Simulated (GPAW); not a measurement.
Runs of GPAW 26.7.0 on ZrC. It takes space group Fm-3m (No. 225, cubic). The conventional cell has a = 4.730 Å, b = 4.730 Å, c = 4.730 Å, α = 90.00°, β = 90.00°, γ = 90.00°. Zr (site symmetry m-3m) is surrounded by 6 C at 2.37 Å. Around C (site symmetry m-3m) lie 6 Zr at 2.37 Å. 

```csv
task,level,potentials or basis,cell,cutoff (eV),older calculator (legacy_gpaw),convergence,supercell,supercell k mesh,displacement,gap on the mesh (eV),pressure (GPa),relaxed volume (Å³/atom)
phonons,optB88-vdW,"GPAW PAW data sets (gpaw-data 1.2.1), pw",atoms relaxed,680,yes,density=1e-06 eigenstates=1e-09,1 × 1 × 1,10 × 10 × 10,0.03,none,-,-
relaxation of cell and atoms,PBEsol,"PAW data sets generated in the run's folder for this functional, pw",relaxed,800,-,density=1e-05 forces=0.0001,-,-,-,none,0.0,(a)
relaxation of cell and atoms,PBEsol+D3(BJ),"PAW data sets generated in the run's folder for this functional, pw",relaxed,800,-,density=1e-05 forces=0.0001,-,-,-,none,0.0,12.40
relaxation of cell and atoms,PBEsol+D4,"PAW data sets generated in the run's folder for this functional, pw",relaxed,800,-,density=1e-05 forces=0.0001,-,-,-,none,0.0,12.57
relaxation of cell and atoms,PBEsol+D3(BJ)+ATM,"PAW data sets generated in the run's folder for this functional, pw",relaxed,800,-,density=1e-05 forces=0.0001,-,-,-,none,0.0,12.44
relaxation of cell and atoms,PBEsol+D3,"PAW data sets generated in the run's folder for this functional, pw",relaxed,800,-,density=1e-05 forces=0.0001,-,-,-,none,0.0,(b)
gruneisen,revPBE+D3(BJ),"the program's PAW data sets (release 1.2.1) made for this functional, pw",relaxed,680,-,density=1e-06 eigenstates=1e-09,1 × 1 × 1,10 × 10 × 10,0.01,none,0.0,-
```

Alike in all rows: no spin polarisation; k mesh 10 × 10 × 10; smearing fermi-dirac 0.05 eV.

Q: Fill in the values left out.

A: (a) 12.67; (b) 12.49.

Caveats: the real-space grid changes only in steps as the cell moves (some runs); pairwise dispersion overbinds metals, which lowers pressure and volume (some runs); the cutoff is short for stress and forces, so pressures can be off by a GPa or more (some runs); the PAW data sets were made with another functional, which shifts forces and pressure a little (some runs); the density grid can change from cell to cell, which puts small steps into energies and stress (some runs).

A k mesh can miss the band edges, and the runs leave out spin-orbit coupling on Zr.

A gap of «none» marks a metal or a gap under the smearing width.

Runs at the PBE level aren't shown here.

Cost: 7 timed runs behind this needed 74 s to 3.7 min of wall time each (median 1.9 min), on one thread of Intel Xeon Platinum 8488C (Sapphire Rapids) or Intel Xeon Platinum 8581C (Emerald Rapids). For example: PBEsol cell relaxation (2 atoms), 74 s; PBEsol+D3 cell relaxation (2 atoms), 89 s; optB88-vdW phonon run, 1.9 min; PBEsol+D3(BJ) cell relaxation (2 atoms), 1.9 min; PBEsol+D4 cell relaxation (2 atoms), 3.4 min. This isn't a like-for-like benchmark. The hosts were shared with other jobs, which can slow a run.
